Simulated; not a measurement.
# LaZn: one cell under several functionals, part 2 of 2

Aim: hold the geometry of LaZn and change the functional (LDA, PBEsol, r²SCAN), with LAPW and PAW, to see how pressure and electronic structure move. Some runs scale the volume too.

Several functionals; a database cell (COD). The steps go on from the part before.

## 11. r²SCAN, PAW

input.yaml

```yaml
crystal:
  lattice:
    - [3.75, 0.0, 0.0]
    - [0.0, 3.75, 0.0]
    - [0.0, 0.0, 3.75]
  atoms:
    - { symbol: La, position: [0.5, 0.5, 0.5] }
    - { symbol: Zn, position: [0.0, 0.0, 0.0] }
kpoints:
  mp_grid: { grid: [11, 11, 11] }
  band_path:
    path:
      - [0.0, 0.0, 0.0]
      - [0.0, 0.5, 0.0]
      - [0.5, 0.5, 0.0]
      - [0.0, 0.0, 0.0]
      - [0.5, 0.5, 0.5]
      - [0.0, 0.5, 0.0]
      - [0.5, 0.5, 0.5]
      - [0.5, 0.5, 0.0]
    npoints: 5
scf:
  occupations: { method: fermi_dirac, width: 0.05 }
hamiltonian:
  xc: r2scan
  pseudopotentials: { kind: paw }
output:
  forces: true
  stress: true
  eigenvalues: true
  efg: { contact_densities: true }
```

Output (excerpt; [...] marks lines left out):

```text
La: output.efg is read without spin–orbit coupling, which moves field gradients at and beside such atoms by some per cent and up to a factor of two; PAW files take it under magnetization.noncollinear and magnetization.spin_orbit
[...]
Pseudopotentials: kind: paw
Pseudopotential: La, paw, valence charge 11, recommended cutoff 500 eV (meta_gga)
Pseudopotential: Zn, paw, valence charge 12, recommended cutoff 500 eV (meta_gga)
Functional definition: r2SCAN
[...]
Crystal: 2 atoms, lattice volume = 52.734 Å³
Basis set: ecut = 500 eV, 1357 PW (Γ), exchange–correlation on 120×120×120 points (64 copies of the dense FFT grid, shifted against one another)
Bands: 16, of which v1, the nominal top of the filled ones, is band 12 counted from 1 (11 counted from 0)
Symmetry: 48 space group operations
Space group: Pm-3m (ITA 221), of the structure as read, at distance tolerance 3.8e-5 Å
[...]
--- Forces (eV/Å), atoms counted from 1 ---
  atom   1  La     0.00000000     0.00000000     0.00000000
  atom   2  Zn    -0.00000000     0.00000000    -0.00000000
[...]
--- Stress (GPa, compression-positive) ---
        0.140473       0.000000      -0.000000
       -0.000000       0.140473       0.000000
        0.000000       0.000000       0.140473
  P = ⅓ Tr σ = 0.1405 GPa (1.405 kbar)
--- PAW observables at the nuclei: V_zz in 10²¹ V/m², potentials from the cell's mean, atoms counted from 1 ---
  atom   1  La V_zz =    +0.000000   η = 0.0000   by run symmetry: forbidden
            electrostatic potential = -9874.792491 V   contact ρ = 2245822.313314 e/Å³
  atom   2  Zn V_zz =    -0.000000   η = 0.0000   by run symmetry: forbidden
            electrostatic potential = -3947.648142 V   contact ρ = 166480.497055 e/Å³
--- Band table (eV; the first three rows and the last of 56) ---
  k-point 0: bands = ["-23.2023", "-6.1437", "-6.1437", "-6.1437", "3.5023", "3.5023", "3.6665", "3.6665", "3.6665", "4.4554", "10.4871", "10.4871", "12.8042", "12.8042", "12.8042", "12.9943"]
[...]
```

Wall time 15 s (1 thread, shared host).

Result: pressure 0.14 GPa; no gap.

## 12. r²SCAN, LAPW, volume × 0.96

input.yaml

```yaml
crystal:
  lattice:
    - [3.6993181115, 0.0, 0.0]
    - [0.0, 3.6993181115, 0.0]
    - [0.0, 0.0, 3.6993181115]
  atoms:
    - { symbol: La, position: [0.5, 0.5, 0.5] }
    - { symbol: Zn, position: [0.0, 0.0, 0.0] }
kpoints:
  mp_grid: { grid: [11, 11, 11] }
scf:
  occupations: { method: fermi_dirac, width: 0.05 }
hamiltonian:
  xc: r2scan
  pseudopotentials: { kind: all_electron, lapw: { basis_error: 0.00025 } }
output:
  forces: true
  stress: true
  eigenvalues: true
```

Output (excerpt; [...] marks lines left out):

```text
LAPW: plane waves up to 7.101 Å⁻¹, error target 2.5e-4 eV per atom; small_component_spin mean_spin; Zn in spheres of 1.620 Å, 20 of its electrons in bands, Dirac shells []; La in spheres of 1.584 Å, 29 of its electrons in bands, Dirac shells []
[...]
[... 4 set-up lines as earlier in the session ...]
[...]
Crystal: 2 atoms, lattice volume = 50.625 Å³
Basis set: ecut = 192.1370585384788 eV, 305 PW (Γ), exchange–correlation at level 3
Bands: 30, of which v1, the nominal top of the filled ones, is band 25 counted from 1 (24 counted from 0)
[... 2 set-up lines as earlier in the session ...]
k-points: 56 of 1331
[...]
the basis was enlarged: its passes take 4.5 MiB over the memory plan, 1 of 1 planned eigensolver slots
[...]
SCF iter  10: F=-280018.893259 eV  HF=-280018.893259 eV  |F-HF|=1.10e-8  |Δ(HF+E_count)|=   5.37e-7  Δρ=4.25e-6  dr2=2.31e-8  dr2_τ=3.05e-8  ethr=1.33e-9  ⟨swp⟩=3.0  Hψ=5486  notcnv=0
[...]
SCF converged after 10 iterations
Free energy (F): -280018.893259 eV
[...]
E sigma→0 (E₀):  -280018.885076 eV
Entropy (-TS):   -0.016366 eV (-8.183 meV/atom)
Fermi energy:    14.441043 eV
[...]
--- Forces (eV/Å), atoms counted from 1 ---
  atom   1  La    -0.00000000    -0.00000000    -0.00000000
  atom   2  Zn     0.00000000     0.00000000    -0.00000000
[...]
--- Stress (GPa, compression-positive) ---
        2.357233      -0.000000       0.000000
       -0.000000       2.357233       0.000000
        0.000000       0.000000       2.357233
  P = ⅓ Tr σ = 2.3572 GPa (23.572 kbar)
--- Band table (eV; the first three rows and the last of 56) ---
[...]
```

Wall time 26 s (1 thread, shared host).

Result: pressure 2.36 GPa; no gap.

## 13. r²SCAN, PAW, volume × 0.96

Changes to input.yaml since step 12:

```diff
@@ -14,3 +14,3 @@
   xc: r2scan
-  pseudopotentials: { kind: all_electron, lapw: { basis_error: 0.00025 } }
+  pseudopotentials: { kind: paw }
 output:
@@ -19 +19,2 @@
   eigenvalues: true
+  efg: { contact_densities: true }
```

Output (excerpt; [...] marks lines left out):

```text
La: output.efg is read without spin–orbit coupling, which moves field gradients at and beside such atoms by some per cent and up to a factor of two; PAW files take it under magnetization.noncollinear and magnetization.spin_orbit
[...]
[... 4 set-up lines as earlier in the session ...]
[...]
Crystal: 2 atoms, lattice volume = 50.625 Å³
Basis set: ecut = 500 eV, 1309 PW (Γ), exchange–correlation on 108×108×108 points (64 copies of the dense FFT grid, shifted against one another)
Bands: 16, of which v1, the nominal top of the filled ones, is band 12 counted from 1 (11 counted from 0)
[... 2 set-up lines as earlier in the session ...]
[...]
--- Forces (eV/Å), atoms counted from 1 ---
  atom   1  La    -0.00000000     0.00000000    -0.00000000
  atom   2  Zn    -0.00000000     0.00000000     0.00000000
[...]
--- Stress (GPa, compression-positive) ---
        2.323024      -0.000000       0.000000
        0.000000       2.323024       0.000000
        0.000000       0.000000       2.323024
  P = ⅓ Tr σ = 2.3230 GPa (23.230 kbar)
--- PAW observables at the nuclei: V_zz in 10²¹ V/m², potentials from the cell's mean, atoms counted from 1 ---
  atom   1  La V_zz =    +0.000000   η = 0.0000   by run symmetry: forbidden
            electrostatic potential = -9875.612475 V   contact ρ = 2245823.908781 e/Å³
  atom   2  Zn V_zz =    -0.000000   η = 0.0000   by run symmetry: forbidden
            electrostatic potential = -3948.266853 V   contact ρ = 166481.771149 e/Å³
--- Band table (eV; the first three rows and the last of 56) ---
  k-point 0: bands = ["-22.5742", "-5.4878", "-5.4878", "-5.4878", "3.9618", "3.9618", "4.1467", "4.1467", "4.1467", "4.8982", "10.9835", "10.9835", "13.4419", "13.4419", "13.4419", "13.6418"]
[...]
```

It took 12 s on 1 thread, shared host.

This run gives: pressure 2.32 GPa; no gap.

## 14. Functionals side by side

| run | pressure (GPa) | SCF cycles, all passes |
| --- | --- | --- |
| LDA, LAPW | -4.17 | 10 |
| LDA, PAW | -4.19 | 7 |
| LDA, LAPW, volume × 0.96 | -2.37 | 10 |
| LDA, PAW, volume × 0.96 | -2.39 | 6 |
| PBEsol, LAPW | -2.33 | 10 |
| PBEsol, PAW | -2.35 | 6 |
| PBEsol, LAPW, volume × 1.04 | -3.89 | 10 |
| PBEsol, PAW, volume × 1.04 | -3.91 | 6 |
| r²SCAN, LAPW | 0.17 | 10 |
| r²SCAN, PAW | 0.14 | 9 |
| r²SCAN, LAPW, volume × 0.96 | 2.36 | 10 |
| r²SCAN, PAW, volume × 0.96 | 2.32 | 7 |

## 15. Summary of results

What follows sums up all 2 parts.

| quantity | value |
| --- | --- |
| pressure, LDA (LAPW) | -4.17 GPa |
| pressure, PBEsol (LAPW) | -2.33 GPa |
| pressure, r²SCAN (LAPW) | 0.17 GPa |
| pressure, LDA, LAPW, volume × 0.96 | -2.37 GPa |
| pressure, PBEsol, LAPW, volume × 1.04 | -3.89 GPa |
| pressure, r²SCAN, LAPW, volume × 0.96 | 2.36 GPa |

LAPW pressures run LDA (-4.2 GPa) < PBEsol (-2.3 GPa) < r²SCAN (0.2 GPa); a lower pressure means a smaller equilibrium volume. A straight line through the two r²SCAN volumes puts zero pressure near 26.45 Å³/atom. Over the pairs set side by side here (LDA, LDA, PBEsol, PBEsol, r²SCAN, r²SCAN), PAW stays within 0.03 GPa of LAPW. Spin-orbit coupling is left out, though the cell holds La; in elements this heavy it can shift bands and gaps by tenths of an eV.
